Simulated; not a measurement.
Calculated with an electronic-structure code: BiBrO, relaxation

Run with:

```bash
dft run input.yaml --threads 2 --pin off --max-ram 2560MiB --backend cpu --events-out ev --progress --plain --runs-dir out
```

The input file (plane waves):

```yaml
crystal:
  lattice:
    - [3.929268, 0.0, 0.0]
    - [0.0, 3.929268, 0.0]
    - [0.0, 0.0, 8.129175]
  atoms:
    - { symbol: Bi, position: [0.0, 0.5, 0.153] }
    - { symbol: Bi, position: [0.5, 0.0, 0.847] }
    - { symbol: O, position: [0.0, 0.0, 0.0] }
    - { symbol: O, position: [0.5, 0.5, 0.0] }
    - { symbol: Br, position: [0.0, 0.5, 0.65] }
    - { symbol: Br, position: [0.5, 0.0, 0.35] }
  symmetry: { tolerance: 0.0003 }
kpoints:
  mp_grid: { grid: [7, 7, 3], shift: [0, 0, 0] }
magnetization:
  spin_polarized: false
scf:
  occupations: { method: fermi_dirac }
  lower_state_search: "off"
hamiltonian:
  pseudopotentials: { kind: paw }
  xc: pbe
basis:
  ecutwfc: 420
  fft_grid_basis: typed
relax:
  max_steps: 40
  cell: { p_target: 0.0 }
  f_tol: 0.03
output:
  forces: true
  stress: true
  eigenvalues: true
  bader: true
  populations: true
  elf: true
  write_potential: true
  volumetric_format: npy
  dos:
    e_range: [-12, 8]
    de: 0.05
    projected: { site_lists: { Bi: [Bi], Br: [Br], O: [O] } }
  write_density: true
checkpoint:
  read: saved_state
```

Origin of the cell: a database entry, scaled a little.

The smearing width isn't typed, so it takes its default of 0.1 eV.

The saved state is a converged single point of the same cell.

Excerpt of the output:

```
SCF iter   1: F=—  HF=-31496.026697 eV  Δρ=5.64e-4  dr2=5.01e-4
SCF iter   2: F=—  HF=-31496.027061 eV  Δρ=2.47e-4  dr2=8.39e-5
SCF iter   3: F=—  HF=-31496.027148 eV  Δρ=4.37e-5  dr2=2.21e-6
SCF iter   4: F=-31496.027152 eV  HF=-31496.027152 eV  Δρ=7.65e-6  dr2=6.75e-8
SCF iter   5: F=-31496.027152 eV  HF=-31496.027152 eV  Δρ=2.48e-6  dr2=3.66e-9
SCF iter   6: F=-31496.027152 eV  HF=-31496.027152 eV  Δρ=4.12e-7  dr2=1.77e-10
relax step   1: F+E_penalty+E_count = -31496.027152 eV  Δ(F+E_penalty+E_count) = +0.000e0 eV  max|allowed force component| = 4.471e-1 eV/Å  Δτ_max = 0.0000 Å  P = +2.780 GPa  Ω = 125.508 Å³ […]
relax step   2: F+E_penalty+E_count = -31496.070860 eV  Δ(F+E_penalty+E_count) = -4.371e-2 eV  max|allowed force component| = 3.974e-1 eV/Å  Δτ_max = 0.0795 Å  P = -0.900 GPa  Ω = 131.939 Å³ […]
relax step   3: F+E_penalty+E_count = -31496.092187 eV  Δ(F+E_penalty+E_count) = -2.133e-2 eV  max|allowed force component| = 4.052e-2 eV/Å  Δτ_max = 0.0426 Å  P = -0.163 GPa  Ω = 133.466 Å³ […]
relax step   4: F+E_penalty+E_count = -31496.101329 eV  Δ(F+E_penalty+E_count) = -9.142e-3 eV  max|allowed force component| = 9.869e-2 eV/Å  Δτ_max = 0.0414 Å  P = +0.390 GPa  Ω = 134.784 Å³ […]
relax step   5: F+E_penalty+E_count = -31496.100922 eV  Δ(F+E_penalty+E_count) = +4.070e-4 eV  max|allowed force component| = 6.750e-3 eV/Å  Δτ_max = 0.0325 Å  P = -0.048 GPa  Ω = 136.783 Å³ […]
relax step   6: F+E_penalty+E_count = -31496.101117 eV  Δ(F+E_penalty+E_count) = -1.954e-4 eV  max|allowed force component| = 6.186e-3 eV/Å  Δτ_max = 0.0047 Å  P = -0.042 GPa  Ω = 136.666 Å³ […]
relax step   7: F+E_penalty+E_count = -31496.129732 eV  Δ(F+E_penalty+E_count) = -2.861e-2 eV  max|allowed force component| = 7.170e-3 eV/Å  Δτ_max = 0.0000 Å  P = +0.236 GPa  Ω = 136.666 Å³  stress off target by 4.82e-1 GPa […]
relax step   8: F+E_penalty+E_count = -31496.132927 eV  Δ(F+E_penalty+E_count) = -3.195e-3 eV  max|allowed force component| = 2.398e-2 eV/Å  Δτ_max = 0.0494 Å  P = +0.180 GPa  Ω = 139.483 Å³ […]
relax step   9: F+E_penalty+E_count = -31496.131400 eV  Δ(F+E_penalty+E_count) = +1.527e-3 eV  max|allowed force component| = 6.992e-3 eV/Å  Δτ_max = 0.0395 Å  P = +0.051 GPa  Ω = 141.856 Å³ […]
relax step  10: F+E_penalty+E_count = -31496.130706 eV  Δ(F+E_penalty+E_count) = +6.938e-4 eV  max|allowed force component| = 2.764e-3 eV/Å  Δτ_max = 0.0073 Å  P = -0.007 GPa  Ω = 142.326 Å³ […]
relax step  11: F+E_penalty+E_count = -31496.141140 eV  Δ(F+E_penalty+E_count) = -1.043e-2 eV  max|allowed force component| = 4.851e-3 eV/Å  Δτ_max = 0.0000 Å  P = +0.030 GPa  Ω = 142.326 Å³  stress off target by 1.37e-1 GPa […]
relax step  12: F+E_penalty+E_count = -31496.140051 eV  Δ(F+E_penalty+E_count) = +1.089e-3 eV  max|allowed force component| = 1.673e-3 eV/Å  Δτ_max = 0.0304 Å  P = +0.010 GPa  Ω = 144.144 Å³ […]
relax step  13: F+E_penalty+E_count = -31496.138918 eV  Δ(F+E_penalty+E_count) = +1.133e-3 eV  max|allowed force component| = 1.488e-3 eV/Å  Δτ_max = 0.0166 Å  P = +0.009 GPa  Ω = 145.099 Å³ […]
relax step  14: F+E_penalty+E_count = -31496.143043 eV  Δ(F+E_penalty+E_count) = -4.125e-3 eV  max|allowed force component| = 4.517e-4 eV/Å  Δτ_max = 0.0000 Å  P = +0.016 GPa  Ω = 145.099 Å³  stress off target by 5.40e-2 GPa […]
relax step  15: F+E_penalty+E_count = -31496.141989 eV  Δ(F+E_penalty+E_count) = +1.054e-3 eV  max|allowed force component| = 1.214e-3 eV/Å  Δτ_max = 0.0170 Å  P = +0.003 GPa  Ω = 146.140 Å³ […]
relax step  16: F+E_penalty+E_count = -31496.141645 eV  Δ(F+E_penalty+E_count) = +3.442e-4 eV  max|allowed force component| = 1.401e-3 eV/Å  Δτ_max = 0.0051 Å  P = +0.004 GPa  Ω = 146.421 Å³ […]
relax step  17: F+E_penalty+E_count = -31496.143325 eV  Δ(F+E_penalty+E_count) = -1.679e-3 eV  max|allowed force component| = 1.054e-3 eV/Å  Δτ_max = 0.0000 Å  P = +0.006 GPa  Ω = 146.421 Å³  stress off target by 2.67e-2 GPa […]
SCF 17 converged in 6 iterations: F = -31496.143325 eV  dr2 = 4.04e-12
basis re-selected at this cell: Δ(F+E_penalty+E_count) = -1.679e-3 eV, ΔP = +0.002 GPa vs the last step (what re-selecting the basis moved, of the pressure what is left beyond the Pulay corre […]
SCF converged after 6 iterations
Free energy (F): -31496.143325 eV
Harris-Foulkes:  -31496.143325 eV  (|F-HF|=0.00e0)
Internal energy: -31496.143321 eV  (E = F + TS)
E sigma→0 (E₀):  -31496.143323 eV
Entropy (-TS):   -0.000003 eV (-0.001 meV/atom)
Fermi energy:    6.492155 eV
--- Per-component energies (eV) ---
  E_band       = -345.957564
  E_kinetic    = 1215.960359
  E_local      = -7329.932768  (includes V_loc(G=0)·N_el)
  E_nonlocal   = 1364.958297
  E_hartree    = 2877.661001
  E_xc         = -980.240323
  E_vxc        = -684.826219  (∫ρ·V_xc dr)
  E_paw        = -26135.245894  (= ΣΔE_a)
  E_vpaw       = -667.443140  (= ΣTr[D̂ρ^β])
  E_aug_tail   = 0.003956  (compensation charges beyond the density's cutoff)
  E_ewald      = -2509.307949
  E_smearing   = -0.000003  (= −TS)
  Σ components = -31496.143325   (vs F -31496.143325, Δ=0.00e0)
--- Forces (eV/Å), atoms counted from 1 ---
  atom   1  Bi     0.000000     0.000000     0.001054
  atom   2  Bi     0.000000     0.000000    -0.001054
  atom   3  O      0.000000     0.000000    -0.000000
  atom   4  O      0.000000     0.000000     0.000000
  atom   5  Br     0.000000     0.000000    -0.000731
  atom   6  Br     0.000000     0.000000     0.000731
  max |Σ_I F_I| component: 2.78e-17 eV/Å
--- Stress (GPa, compression-positive) ---
       -0.003790       0.000000       0.000000
        0.000000      -0.003790       0.000000
        0.000000       0.000000       0.026729
  P = ⅓ Tr σ = 0.0064 GPa (0.064 kbar)
--- Relaxed structure (13 steps of the walk, 13 accepted, 4 SCFs on fresh bases) ---
  F+E_penalty+E_count = -31496.143325 eV   max|allowed force component| = 1.054e-3 eV/Å   (the final SCF, on the basis selected at the relaxed cell)
  cell:  # Å, volume = 146.4214 Å³
    - [3.948934, 0.0, 0.0]
    - [0.0, 3.948934, 0.0]
    - [0.0, 0.0, 9.389551]
  atoms:
    - { symbol: Bi, position: [0.0, 0.5, 0.134884] }
    - { symbol: Bi, position: [0.5, 0.0, 0.865116] }
    - { symbol: O, position: [0.0, 0.0, 0.0] }
    - { symbol: O, position: [0.5, 0.5, 0.0] }
    - { symbol: Br, position: [0.0, 0.5, 0.693307] }
    - { symbol: Br, position: [0.5, 0.0, 0.306693] }
--- Löwdin populations: 6 sites ---
  site symbol       q [e]
     0     Bi     13.7210
     1     Bi     13.7210
     2      O      6.7899
     3      O      6.7899
     4     Br      7.3790
     5     Br      7.3790
  spilling = 0.003935 (of n_electrons = 56.000000)
--- Bader charges: 6 sites ---
  site symbol  charge [e]  shift [e]
     0     Bi      1.7745     0.0015
     1     Bi      1.7745     0.0015
     2      O     -1.1768     0.0015
     3      O     -1.1768     0.0015
     4     Br     -0.5976     0.0000
     5     Br     -0.5977     0.0000
  estimated error of the sums over rays = 3.2e-4 e
```

The starting structure.

Space group P4/nmm (No. 129); the run's cell has a = 3.929 Å, b = 3.929 Å, c = 8.129 Å, α = 90.00°, β = 90.00°, γ = 90.00°. Shortest distances: Bi–O 2.33 Å, O–O 2.78 Å, Bi–Br 3.21 Å, Br–O 3.46 Å.

After:

Space group P4/nmm (No. 129); the run's cell has a = 3.949 Å, b = 3.949 Å, c = 9.390 Å, α = 90.00°, β = 90.00°, γ = 90.00°. Shortest distances: Bi–O 2.35 Å, O–O 2.79 Å, Bi–Br 3.22 Å, Br–O 3.49 Å.

```
Free energy lowered by  : 19.4 meV/atom
Volume change           : 16.66 %
Final pressure          : 0.01 GPa
Relaxation steps listed : 17
Gap on the mesh         : 2.39 eV
```

Caveats: no dispersion correction, so spacings can come out too large where layers or molecules are weakly bound; no spin-orbit coupling, though heavy elements are present; the relaxation held the start's symmetry, so the end may be a saddle point.

Time: 54 s of wall time on 2 CPU thread(s) of a shared host, from a saved density.
